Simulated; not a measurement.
# Point defect: Si on a Ga site in Ga2O3

All numbers below come from an electronic-structure code, DFT PBE, scalar-relativistic, plane waves, PAW. Run with 420 eV cutoff, 2×2×2 k-mesh, shifted by half a step, Gaussian smearing of 0.01 eV, collinear spin.

Host crystal, relaxed:

```
Ga O
1.0
     6.22710   -1.54165    0.00622
     6.22710    1.54165    0.00622
    -1.39798    0.00000    5.70894
Ga O
4 6
Direct
  0.34150 0.34150 0.68582
  0.65850 0.65850 0.31418
  0.91007 0.91007 0.20527
  0.08993 0.08993 0.79473
  0.50398 0.50398 0.74331
  0.49602 0.49602 0.25669
  0.82630 0.82630 0.43567
  0.17370 0.17370 0.56433
  0.16351 0.16351 0.10920
  0.83649 0.83649 0.89080
```

Supercell of 20 atoms, rows in host cell vectors: -2 2 0; 0 1 0; -1 1 -1. Atoms relax at the host's cell from a start displaced at random by 0.06 Å near the defect, so other minima may exist. The cell is small, so energies carry finite-size errors of tenths of an eV. The host's Kohn–Sham gap is 2.01 eV.

The starting moments were lost, and the run ended without a moment.

Defect: Si on a Ga site, charge 0.

Command:

```bash
dft run input.yaml --threads 4 --pin off --max-ram 8192MiB --backend cpu --events-out ev --progress --plain --runs-dir out
```

The input:

```yaml
crystal:
  lattice:
    - [0.0, 6.1665861326, 0.0]
    - [6.2270969509, 1.5416465331, 0.0062237377]
    - [1.3979837197, 3.0832930663, -5.7089372637]
  atoms:
    - { symbol: Si, position: [0.6658493978, 0.6865127565, 0.3245238575], spin: 0.143 }
    - { symbol: Ga, position: [0.1721631923, 0.6829939266, 0.314176652] }
    - { symbol: Ga, position: [0.3278368077, 0.3170060734, 0.685823348] }
    - { symbol: Ga, position: [0.8278368077, 0.3170060734, 0.685823348] }
    - { symbol: Ga, position: [0.1475992839, 0.8201473951, 0.7947277347] }
    - { symbol: Ga, position: [0.6475992839, 0.8201473951, 0.7947277347] }
    - { symbol: Ga, position: [0.8524007161, 0.1798526049, 0.2052722653] }
    - { symbol: Ga, position: [0.3524007161, 0.1798526049, 0.2052722653] }
    - { symbol: O, position: [0.6316853401, 0.0244449317, 0.2411657806], spin: 0.143 }
    - { symbol: O, position: [0.1196680793, 0.0079505931, 0.2566885449] }
    - { symbol: O, position: [0.3803319207, 0.9920494069, 0.7433114551] }
    - { symbol: O, position: [0.8803319207, 0.9920494069, 0.7433114551] }
    - { symbol: O, position: [0.3052161727, 0.6601867141, 0.5547392384], spin: 0.143 }
    - { symbol: O, position: [0.8151824374, 0.6607389575, 0.5417429319], spin: 0.143 }
    - { symbol: O, position: [0.684281716, 0.3343445218, 0.4489108066], spin: 0.143 }
    - { symbol: O, position: [0.1953194799, 0.3473905677, 0.4356657563] }
    - { symbol: O, position: [0.4728463946, 0.3270182628, 0.8907980793] }
    - { symbol: O, position: [0.9728463946, 0.3270182628, 0.8907980793] }
    - { symbol: O, position: [0.5416335857, 0.6785897454, 0.1036132499], spin: 0.143 }
    - { symbol: O, position: [0.0359994325, 0.6660143354, 0.1096620451], spin: 0.143 }
  host:
    lattice:
      - [6.2270969509, -1.5416465331, 0.0062237377]
      - [6.2270969509, 1.5416465331, 0.0062237377]
      - [-1.3979837197, 0.0, 5.7089372637]
    atoms:
      - { symbol: Ga, position: [0.3414969633, 0.3414969633, 0.685823348] }
      - { symbol: Ga, position: [0.6585030367, 0.6585030367, 0.314176652] }
      - { symbol: Ga, position: [0.9100736975, 0.9100736975, 0.2052722653] }
      - { symbol: Ga, position: [0.0899263025, 0.0899263025, 0.7947277347] }
      - { symbol: O, position: [0.5039752966, 0.5039752966, 0.7433114551] }
      - { symbol: O, position: [0.4960247034, 0.4960247034, 0.2566885449] }
      - { symbol: O, position: [0.8263047162, 0.8263047162, 0.4356657563] }
      - { symbol: O, position: [0.1736952838, 0.1736952838, 0.5643342437] }
      - { symbol: O, position: [0.1635091314, 0.1635091314, 0.1092019207] }
      - { symbol: O, position: [0.8364908686, 0.8364908686, 0.8907980793] }
basis:
  ecutwfc: 420
  xc_grid: 2
kpoints:
  mp_grid: { grid: [2, 2, 2], shift: [0.5, 0.5, 0.5] }
hamiltonian:
  xc: pbe
scf:
  occupations: { method: gaussian, width: 0.01 }
output:
  forces: true
  stress: false
  eigenvalues: true
  populations: true
  charged_corrections: { defect_position: [0.67216319, 0.68299393, 0.31417665] }
magnetization:
  spin_polarized: true
relax:
  adjacent_minimum: "off"
  f_tol: 0.025
  max_steps: 45
```

From the output:

```
Warning: RAYON_NUM_THREADS=4 ignored (pool sized by the plan → 4); use --threads N
Crystal: 20 atoms, lattice volume = 219.276 Å³
Basis set: ecut = 420 eV, 4295 PW (Γ), exchange–correlation on 90×90×90 points (8 copies of the dense FFT grid, shifted against one another)
Bands: 105, of which v1, the nominal top of the filled ones, is band 84 counted from 1 (83 counted from 0)
Symmetry: 1 space group operations
Space group: P1 (ITA 1), of the structure as read, at distance tolerance 6.0e-5 Å
k-points: 4 of 8 (time reversal used)
relax step   1: F+E_penalty+E_count = -33931.51569693 eV  Δ(F+E_penalty+E_count) = +0.000e0 eV  max|allowed force component| = 3.129e0 eV/Å  Δτ_max = 0.0000 Å
relax step   2: F+E_penalty+E_count = -33932.29226875 eV  Δ(F+E_penalty+E_count) = -7.766e-1 eV  max|allowed force component| = 2.521e0 eV/Å  Δτ_max = 0.1022 Å
relax step   3: F+E_penalty+E_count = -33932.99448255 eV  Δ(F+E_penalty+E_count) = -7.022e-1 eV  max|allowed force component| = 5.943e-1 eV/Å  Δτ_max = 0.2000 Å
relax step   4: F+E_penalty+E_count = -33933.03856028 eV  Δ(F+E_penalty+E_count) = -4.408e-2 eV  max|allowed force component| = 3.911e-1 eV/Å  Δτ_max = 0.0724 Å
relax step   5: F+E_penalty+E_count = -33933.07941973 eV  Δ(F+E_penalty+E_count) = -4.086e-2 eV  max|allowed force component| = 8.524e-2 eV/Å  Δτ_max = 0.0459 Å
relax step   6: F+E_penalty+E_count = -33933.08103131 eV  Δ(F+E_penalty+E_count) = -1.612e-3 eV  max|allowed force component| = 2.555e-2 eV/Å  Δτ_max = 0.0122 Å
relax step   7: F+E_penalty+E_count = -33933.08116695 eV  Δ(F+E_penalty+E_count) = -1.356e-4 eV  max|allowed force component| = 2.388e-3 eV/Å  Δτ_max = 0.0016 Å
SCF converged after 5 iterations
Free energy (F): -33933.081167 eV
E sigma→0 (E₀):  -33933.081167 eV
Fermi energy:    11.214568 eV
```

The relaxation gained 1.57 eV in 7 steps. Time: 120 s on 4 threads of AMD EPYC (Zen 3) (shared host), peak memory 0.83 GiB.